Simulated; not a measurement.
Magnetic states of SrFe2As2

```
CELL_PARAMETERS angstrom
0.00000 2.78915 6.14825
2.75875 0.00000 6.14825
2.75875 2.78915 0.00000
ATOMIC_POSITIONS crystal
Sr 0.00000 0.00000 0.00000
Fe 0.75000 0.75000 0.75000
Fe 0.25000 0.25000 0.25000
As 0.36120 0.36120 0.63880
As 0.63880 0.63880 0.36120
```

Computed with plane-wave PAW DFT: r2SCAN, 500 eV cutoff, 6×6×6 Γ-centred mesh, fermi-dirac occupations of width 0.050 eV. The atoms are fixed and numbered as listed; spin is collinear, without spin-orbit coupling.

Different starts of the self-consistent cycle ended in different solutions. Their moments in μB:

```
state   Fe2    Fe3  other atoms together  size of the net moment a cell
    A  2.74   2.74                 -0.01                           5.63
    B  0.00   0.00                  0.00                           0.00
    C  2.61  -2.61                  0.00                           0.00
```

Site moments are taken in small spheres that don't touch (radius about 0.4 of the atom's shortest bond), so those of the magnetic atoms read low, and they needn't add up to the net moment. State B was run without spin polarisation.

Task: What is the order in energy at zero smearing?

Result: State C (antiparallel, compensated) is lowest; A (parallel moments) lies 6.6 meV above it, B (without moments) lies 207 meV above it, all counted an atom of the cell.

Task: Which states have a gap on the mesh, and what pressure does each exert on this cell?

Result: A: no gap, 3.4 GPa; B: no gap, -7.4 GPa; C: no gap, 3.2 GPa (positive in compression). Moments take up room: without them the pressure is lower, so that state wants a smaller cell.

Task: How much does the cell gain by forming moments?

Result: 207 meV an atom of the cell, or 518 meV for each Fe atom, against state B, which has none. In a metal like this the level decides whether moments form at all, so this is no ordering energy.

The cell is that of a Crystallography Open Database entry, unchanged.

Caveats: only orders that fit this cell and collinear spins were tried, so the true order may need a larger cell or canted moments; atoms and cell are not relaxed, and each state would relax in its own way; r2SCAN overestimates the moments and magnetic energies of itinerant metals, and can make a paramagnetic metal magnetic; the k mesh is coarse, so differences of a few meV are uncertain where a state is a metal; one start a pattern, so a lower state of the same pattern may exist.
